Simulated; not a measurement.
## A vibration from a frozen displacement in TiZn

The calculation used DFT r2SCAN, scalar-relativistic, plane waves, PAW. Settings: plane waves to 500 eV, k-mesh 16×16×16 (Γ-centred), Gaussian smearing 0.15 eV. No spin polarisation. Energies are free energies at this smearing, counted from the undisturbed cell; pressure is positive in compression.

Reference structure (as given, not relaxed at this level; it stands at -0.3 GPa, and it needn't be the usual structure):

```
Ti Zn
1.0
     3.12375    0.00000    0.00000
     0.00000    3.12375    0.00000
     0.00000    0.00000    3.12375
Ti Zn
1 1
Direct
  0.50000 0.50000 0.50000
  0.00000 0.00000 0.00000
```

Every Ti atom is moved by x along the Cartesian unit vector (-0.577, -0.577, -0.577); the cell and all other atoms stay fixed. The cell's volume is 30.48 Å³; the moved atoms weigh 47.867 u together and the others 65.380 u.

```csv
x (Å),ΔE (meV/cell),total force on the moved atoms along the move (eV/Å),pressure (GPa)
-0.1000,27.80,0.5600,0.1548
-0.0500,6.91,0.2770,-0.1522
0.0000,0.00,0.0000,-0.2542
0.0750,15.59,-0.4174,-0.0245
```

Q: What frequency belongs to this motion?

A: The force constant is k = −dF/dx = 5.550 eV/Å², from the parabola through x = -0.0500, 0 and 0.0750. In every cell the moved atoms swing against the rest, so the mass is μ = m₁m₂/(m₁ + m₂) = 27.635 u, and ν̃ = 521.5 cm⁻¹ × √(|k|/μ) = 234 cm⁻¹. To first order in x, and within 1 %, the force on every atom lies along the move and, within each of the two groups, in proportion to the atom's mass, so this is itself a mode at the zone centre of this cell.

Q: How far does the harmonic law reach?

A: At x = -0.100 Å, kx²/2 = 27.75 meV against the computed 27.80 meV (+0.2 %): the well is still close to harmonic there.

In a metal these slopes depend on the k mesh and the smearing.

Run times: 4 of the runs behind this (r2SCAN single point; inputs of 2 atoms) took 17 to 70 s of wall time each, on one thread (processor not recorded). The program was a development build.
